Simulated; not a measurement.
# InTe (Pm-3m): reference runs

Aim: a first look at InTe with PBE, on the cell as given and on a disturbed one.

Everything below comes from runs of the program. Logs are shortened: lines on timing, memory, paths and dates and some standing lists are left out, and cuts for length are marked.

## (1) The crystal as given

It takes space group Pm-3m (No. 221, cubic). Conventional cell: a = 3.882 Å, b = 3.882 Å, c = 3.882 Å, α = 90.00°, β = 90.00°, γ = 90.00°. Te (site symmetry m-3m) is surrounded by 8 In at 3.36 Å. In (site symmetry m-3m) has 8 Te at 3.36 Å as nearest neighbours.

The cell comes from a database or a generator and needn't be the stable form of this composition.

## (2) Single point, PBE

input.yaml

```yaml
crystal:
  lattice:
    - [3.882356, 0.0, 0.0]
    - [0.0, 3.882356, 0.0]
    - [0.0, 0.0, 3.882356]
  atoms:
    - { symbol: Te, position: [0.5, 0.5, 0.5] }
    - { symbol: In, position: [0.0, 0.0, 0.0] }
hamiltonian:
  xc: pbe
  pseudopotentials: { kind: paw }
kpoints:
  mp_grid: { grid: [7, 7, 7] }
scf:
  occupations: { method: fermi_dirac, width: 0.05 }
output:
  forces: true
  stress: true
  eigenvalues: true
```

Potentials or basis: built-in PAW.

Command:

```sh
$ dft run input.yaml --threads 2 --pin off --max-ram 5120MiB --backend cpu --events-out ev --progress --plain --runs-dir out
```

The program printed:

```text
Warning: RAYON_NUM_THREADS=2 ignored (pool sized by the plan → 2); use --threads N
Engine: dft, x86_64-unknown-linux-gnu
Pseudopotentials: kind: paw
Pseudopotential: Te, paw, valence charge 16, recommended cutoff 420 eV (normal), Te.paw
Pseudopotential: In, paw, valence charge 13, recommended cutoff 420 eV (normal), In.paw
Functional definition: PBE
  parameter kappa = 0.804
  parameter beta = 0.06672455060314922
  exchange = pbe_x(kappa = kappa, mu = beta*pi^2/3)
  correlation = pbe_c(beta = beta)
Crystal: 2 atoms, lattice volume = 58.518 Å³
Basis set: ecut = 420 eV, 1189 PW (Γ), exchange–correlation on 54×54×54 points (8 copies of the dense FFT grid, shifted against one another)
Bands: 19, of which v1, the nominal top of the filled ones, is band 15 counted from 1 (14 counted from 0)
Symmetry: 48 space group operations
Space group: Pm-3m (ITA 221), of the structure as read, at distance tolerance 3.9e-5 Å
k-points: 20 of 343
Non-local potential: Te, projectors of the file, l = 0: 2, l = 1: 2, l = 2: 2, l = 3: 2
Non-local potential: In, projectors of the file, l = 0: 2, l = 1: 2, l = 2: 2, l = 3: 2
PAW form: soft (Blöchl's): semilocal exchange-correlation on the pseudo side does not see the compensation charge
PAW one-centre angular grid: Te, 590 points (default); XC on 64 Gauss nodes
PAW one-centre angular grid: In, 590 points (default); XC on 64 Gauss nodes
Initial density: superposition of atomic densities (neutral atoms: chi_scale 0, normalization atom), corrected by the library's trained network
Initial wavefunctions: pseudopotential atomic-orbital guess
Functional: x = pbe(κ = 0.804, μ = 0.2195149727645171), c = pbe(β = 0.06672455060314922)
SCF iter   1: F=—  HF=-12577.962366 eV  |F-HF|=—  |Δ(HF+E_count)|=         —  Δρ=2.74e-3  dr2=1.30e-2  ethr=1.77e-3  ⟨swp⟩=6.4  Hψ=1992  notcnv=0
preconditioner: auto → Resta (q_TF=auto, 2.427 Å⁻¹)  ε∞=3.3  [insulator: Δε(μ)=0.155 eV  Ē_g=14.019 eV  σ=0.050 eV  W_gap=0.53  n_scr=18 (ndim 8)  ℏωp=21.2 eV  f_vac=0.000  D(μ)=2.16/eV (n_scr^D=18)  ε∞_Penn≈3.3]
SCF iter   2: F=—  HF=-12577.957627 eV  |F-HF|=—  |Δ(HF+E_count)|=   4.74e-3  Δρ=8.33e-4  dr2=9.00e-4  ethr=4.47e-5  ⟨swp⟩=2.4  Hψ=694  notcnv=0
preconditioner: auto → Kerker (q_TF=auto, 2.427 Å⁻¹)  [metal: Δε(μ)=0.120 eV  Ē_g=14.049 eV  σ=0.050 eV  W_gap=0.44  n_scr=18 (ndim 8)  ℏωp=21.2 eV  f_vac=0.000  D(μ)=2.22/eV (n_scr^D=18)]
SCF iter   3: F=—  HF=-12577.957442 eV  |F-HF|=—  |Δ(HF+E_count)|=   1.85e-4  Δρ=3.34e-4  dr2=9.01e-5  ethr=3.10e-6  ⟨swp⟩=2.1  Hψ=484  notcnv=0
SCF iter   4: F=—  HF=-12577.957479 eV  |F-HF|=—  |Δ(HF+E_count)|=   3.74e-5  Δρ=1.28e-4  dr2=9.90e-6  ethr=3.11e-7  ⟨swp⟩=2.5  Hψ=621  notcnv=0
SCF iter   5: F=—  HF=-12577.957482 eV  |F-HF|=—  |Δ(HF+E_count)|=   2.50e-6  Δρ=3.34e-5  dr2=7.52e-7  ethr=3.41e-8  ⟨swp⟩=2.5  Hψ=529  notcnv=0
SCF iter   6: F=-12577.957482 eV  HF=-12577.957482 eV  |F-HF|=2.83e-8  |Δ(HF+E_count)|=   1.09e-7  Δρ=8.77e-6  dr2=2.69e-8  ethr=3.45e-10  ⟨swp⟩=6.7  Hψ=1838  notcnv=0
SCF 1 converged in 6 iterations: F = -12577.957482 eV  dr2 = 2.69e-8
SCF converged after 6 iterations
Free energy (F): -12577.957482 eV
Harris-Foulkes:  -12577.957482 eV  (|F-HF|=2.83e-8)
Internal energy: -12577.939667 eV  (E = F + TS)
E sigma→0 (E₀):  -12577.948574 eV
Entropy (-TS):   -0.017815 eV (-8.907 meV/atom)
Fermi energy:    9.620659 eV
--- Per-component energies (eV) ---
  E_band       = -273.899922
  E_kinetic    = 420.457432
  E_local      = -2222.619105  (includes V_loc(G=0)·N_el)
  E_nonlocal   = 56.231822
  E_hartree    = 1176.918933
  E_xc         = -339.744335
  E_vxc        = -203.321011  (∫ρ·V_xc dr)
  E_paw        = -8814.264182  (= ΣΔE_a)
  E_vpaw       = -678.491317  (= ΣTr[D̂ρ^β])
  E_aug_tail   = -0.000172  (compensation charges beyond the density's cutoff)
  E_ewald      = -2854.920059
  E_smearing   = -0.017815  (= −TS)
  E_closure    = -0.000000  (closes the sum)
  Σ components = -12577.957482   (vs F -12577.957482, Δ=0.00e0)
--- Forces (eV/Å), atoms counted from 1 ---
  atom   1  Te     0.00000000    -0.00000000     0.00000000
  atom   2  In     0.00000000     0.00000000    -0.00000000
  max |Σ_I F_I| component: 1.65e-29 eV/Å
--- Stress (GPa, compression-positive) ---
        0.098138      -0.000000       0.000000
        0.000000       0.098138       0.000000
        0.000000       0.000000       0.098138
  P = ⅓ Tr σ = 0.0981 GPa (0.981 kbar)
--- Band table (eV; the first three rows and the last of 20) ---
  k-point 0: bands = ["-27.0124", "-27.0124", "-27.0072", "-27.0072", "-27.0072", "-4.9075", "-4.9075", "-4.8157", "-4.8157", "-4.8157", "-2.4751", "6.2999", "8.2760", "8.2760", "8.2760", "13.7535", "13.7535", "16.7026", "16.7026"]
  k-point 1: bands = ["-27.0123", "-27.0113", "-27.0074", "-27.0074", "-27.0071", "-4.9065", "-4.8925", "-4.8223", "-4.8223", "-4.8152", "-2.3334", "5.4436", "8.4514", "8.4514", "8.6438", "13.9123", "14.4957", "16.0180", "16.0180"]
  k-point 2: bands = ["-27.0123", "-27.0088", "-27.0080", "-27.0080", "-27.0071", "-4.9042", "-4.8590", "-4.8371", "-4.8371", "-4.8143", "-1.9590", "4.0063", "8.9202", "8.9202", "9.3500", "13.4418", "14.3753", "14.6329", "14.6329"]
  k-point 19: bands = ["-27.0097", "-27.0097", "-27.0097", "-27.0039", "-27.0039", "-4.8941", "-4.8879", "-4.8879", "-4.7797", "-4.7797", "-0.2995", "6.1670", "6.8643", "6.8643", "7.2988", "9.8366", "9.8366", "10.7449", "22.7002"]
```

Wall time 1.7 s (2 threads of AMD EPYC (Zen 3), shared host); peak memory 0.35 GiB.

What came out:

| Property | Result |
| --- | --- |
| Free energy | -12577.9575 eV |
| Pressure | 0.1 GPa |
| Band gap on the k mesh | none (metal or under the smearing width) |

The run has no spin-orbit coupling, so splittings on Te are missing.

## (3) Single point, PBE (atoms moved at random, drawn with an rms of 0.05 Å)

input.yaml, as its differences from that of step 2:

```diff
@@ -6,4 +6,4 @@
   atoms:
-    - { symbol: Te, position: [0.5, 0.5, 0.5] }
-    - { symbol: In, position: [0.0, 0.0, 0.0] }
+    - { symbol: Te, position: [0.502593, 0.50426, 0.498064] }
+    - { symbol: In, position: [0.001359, 0.009914, 0.007565] }
 hamiltonian:
```

Potentials or basis: built-in PAW.

Command:

```sh
$ dft run input.yaml --threads 2 --pin off --max-ram 5120MiB --backend cpu --events-out ev --progress --plain --runs-dir out
```

The program printed:

```text
Warning: RAYON_NUM_THREADS=2 ignored (pool sized by the plan → 2); use --threads N
[... 9 set-up lines as earlier in the session ...]
Crystal: 2 atoms, lattice volume = 58.518 Å³
Basis set: ecut = 420 eV, 1189 PW (Γ), exchange–correlation on 54×54×54 points (8 copies of the dense FFT grid, shifted against one another)
Bands: 19, of which v1, the nominal top of the filled ones, is band 15 counted from 1 (14 counted from 0)
Symmetry: 1 space group operations
Space group: P1 (ITA 1), of the structure as read, at distance tolerance 3.9e-5 Å
k-points: 172 of 343 (time reversal used)
[... 8 set-up lines as earlier in the session ...]
SCF iter   1: F=—  HF=-12577.962373 eV  |F-HF|=—  |Δ(HF+E_count)|=         —  Δρ=2.75e-3  dr2=1.31e-2  ethr=1.77e-3  ⟨swp⟩=6.2  Hψ=17072  notcnv=0
preconditioner: auto → Resta (q_TF=auto, 2.427 Å⁻¹)  ε∞=3.3  [insulator: Δε(μ)=0.156 eV  Ē_g=14.020 eV  σ=0.050 eV  W_gap=0.53  n_scr=18 (ndim 8)  ℏωp=21.2 eV  f_vac=0.000  D(μ)=2.15/eV (n_scr^D=18)  ε∞_Penn≈3.3]
SCF iter   2: F=—  HF=-12577.957631 eV  |F-HF|=—  |Δ(HF+E_count)|=   4.74e-3  Δρ=8.35e-4  dr2=9.04e-4  ethr=4.51e-5  ⟨swp⟩=2.5  Hψ=6102  notcnv=0
preconditioner: auto → Kerker (q_TF=auto, 2.427 Å⁻¹)  [metal: Δε(μ)=0.122 eV  Ē_g=14.050 eV  σ=0.050 eV  W_gap=0.44  n_scr=18 (ndim 8)  ℏωp=21.2 eV  f_vac=0.000  D(μ)=2.21/eV (n_scr^D=18)]
SCF iter   3: F=—  HF=-12577.957449 eV  |F-HF|=—  |Δ(HF+E_count)|=   1.82e-4  Δρ=3.36e-4  dr2=9.14e-5  ethr=3.12e-6  ⟨swp⟩=2.0  Hψ=4239  notcnv=0
SCF iter   4: F=—  HF=-12577.957482 eV  |F-HF|=—  |Δ(HF+E_count)|=   3.32e-5  Δρ=1.29e-4  dr2=1.00e-5  ethr=3.15e-7  ⟨swp⟩=2.7  Hψ=5666  notcnv=0
SCF iter   5: F=—  HF=-12577.957485 eV  |F-HF|=—  |Δ(HF+E_count)|=   2.56e-6  Δρ=3.42e-5  dr2=7.89e-7  ethr=3.46e-8  ⟨swp⟩=2.5  Hψ=4491  notcnv=0
SCF iter   6: F=-12577.957485 eV  HF=-12577.957485 eV  |F-HF|=2.82e-8  |Δ(HF+E_count)|=   8.20e-8  Δρ=9.37e-6  dr2=3.06e-8  ethr=3.45e-10  ⟨swp⟩=6.7  Hψ=15619  notcnv=0
SCF 1 converged in 6 iterations: F = -12577.957485 eV  dr2 = 3.06e-8
SCF converged after 6 iterations
Free energy (F): -12577.957485 eV
Harris-Foulkes:  -12577.957485 eV  (|F-HF|=2.82e-8)
Internal energy: -12577.939739 eV  (E = F + TS)
E sigma→0 (E₀):  -12577.948612 eV
Entropy (-TS):   -0.017746 eV (-8.873 meV/atom)
Fermi energy:    9.621002 eV
--- Per-component energies (eV) ---
  E_band       = -273.906633
  E_kinetic    = 420.467015
  E_local      = -2223.019809  (includes V_loc(G=0)·N_el)
  E_nonlocal   = 56.233555
  E_hartree    = 1177.115108
  E_xc         = -339.746133
  E_vxc        = -203.323955  (∫ρ·V_xc dr)
  E_paw        = -8814.269209  (= ΣΔE_a)
  E_vpaw       = -678.499252  (= ΣTr[D̂ρ^β])
  E_aug_tail   = -0.000173  (compensation charges beyond the density's cutoff)
  E_ewald      = -2854.720092
  E_smearing   = -0.017746  (= −TS)
  E_closure    = 0.000000  (closes the sum)
  Σ components = -12577.957485   (vs F -12577.957485, Δ=0.00e0)
--- Forces (eV/Å), atoms counted from 1 ---
  atom   1  Te    -0.00001034     0.00001491    -0.00007901
  atom   2  In     0.00001039    -0.00001493     0.00007892
  max |Σ_I F_I| component: 9.78e-8 eV/Å
--- Stress (GPa, compression-positive) ---
        0.113714      -0.001878      -0.003141
       -0.001878       0.112348       0.014359
       -0.003141       0.014359       0.109771
  P = ⅓ Tr σ = 0.1119 GPa (1.119 kbar)
--- Band table (eV; the first three rows and the last of 172) ---
  k-point 0: bands = ["-27.0122", "-27.0122", "-27.0070", "-27.0070", "-27.0070", "-4.9079", "-4.9077", "-4.8161", "-4.8160", "-4.8159", "-2.4762", "6.3003", "8.2748", "8.2757", "8.2780", "13.7453", "13.7513", "16.7042", "16.7069"]
  k-point 1: bands = ["-27.0122", "-27.0111", "-27.0072", "-27.0072", "-27.0070", "-4.9067", "-4.8929", "-4.8227", "-4.8226", "-4.8155", "-2.3345", "5.4447", "8.4498", "8.4503", "8.6454", "13.9097", "14.4852", "16.0153", "16.0201"]
  k-point 2: bands = ["-27.0121", "-27.0087", "-27.0078", "-27.0078", "-27.0069", "-4.9044", "-4.8594", "-4.8375", "-4.8375", "-4.8145", "-1.9603", "4.0077", "8.9181", "8.9186", "9.3506", "13.4406", "14.3662", "14.6350", "14.6442"]
  k-point 171: bands = ["-27.0104", "-27.0086", "-27.0085", "-27.0074", "-27.0061", "-4.8794", "-4.8723", "-4.8566", "-4.8262", "-4.8201", "-1.3008", "3.3821", "7.7062", "8.6680", "9.7088", "12.2383", "12.9808", "15.2776", "16.5147"]
```

Wall time 12 s (2 threads of AMD EPYC (Zen 3), shared host); peak memory 0.51 GiB.

Results:

| Quantity | Value |
| --- | --- |
| Free energy | -12577.9575 eV |
| Pressure | 0.1 GPa |
| Band gap on the k mesh | none (metal or under the smearing width) |

The run has no spin-orbit coupling, so splittings on Te are missing.
